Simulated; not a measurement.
SbAs under changes of volume

One of the cells (26.599 Å³/atom); the others are scaled copies at fixed shape and fractional positions:

```xyz
2
Lattice="2.0327 1.1736 3.7166 -2.0327 1.1736 3.7166 0.0000 -2.3472 3.7166" Properties=species:S:1:pos:R:3 pbc="T T T"
Sb    0.0000    0.0000    8.5954
As    0.0000    0.0000    2.5544
```

The cell is a database's computed one.

```yaml
Program: an electronic-structure code
Functional: PBEsol
Potentials_or_basis: built-in PAW
Cutoff: "420 eV (not typed: the program's choice for these potentials)"
k_mesh: 8 × 8 × 8
Occupations: fermi-dirac, width 0.05 eV
Spin: no spin polarisation
```

```tsv
volume (Å³/atom)	energy over the lowest point (meV/atom)	pressure (GPa)	largest force (eV/Å)
25.003	6.27	2.4	0.505
25.535	0.71	0.9	0.359
26.067	0.00	-0.5	0.224
26.599	3.65	-1.7	0.100
27.131	11.20	-2.8	0.015
27.663	22.28	-3.8	0.122
28.194	?	?	?
```

What does the run at 28.194 Å³/atom give?

Energy over the lowest point 36.49 meV/atom; pressure -4.7 GPa; largest force 0.221 eV/Å.

Worked out: A Birch-Murnaghan fit of order 3 (a polynomial in V^(-2/3)) to the other rows has its minimum at 25.88 Å³/atom with B0 = V·E''(V) = 66 GPa and B' = 4.2 at fixed shape and positions, which overstates the stiffness. It gives 36.49 meV/atom at 28.194 Å³/atom, against the run's 36.49, and -dE/dV = -4.7 GPa, against -4.7.

Energies are extrapolated to zero smearing.

Caveats: the PAW data sets come from PBE, with cores solved anew for the run's functional, which leaves a small shift of forces and pressure.

Time and hardware: 7 timed runs behind this (PBEsol single point; inputs of 2 atoms) took 3.6 to 4.8 s of wall time each (median 3.8 s), on one thread of Intel Xeon at 2.3 GHz. Launch command: `dft run input.yaml --threads 1 --pin off --max-ram 3584MiB --backend cpu --events-out ev --progress --plain --runs-dir out`. The hosts were shared, and the program was a development build.
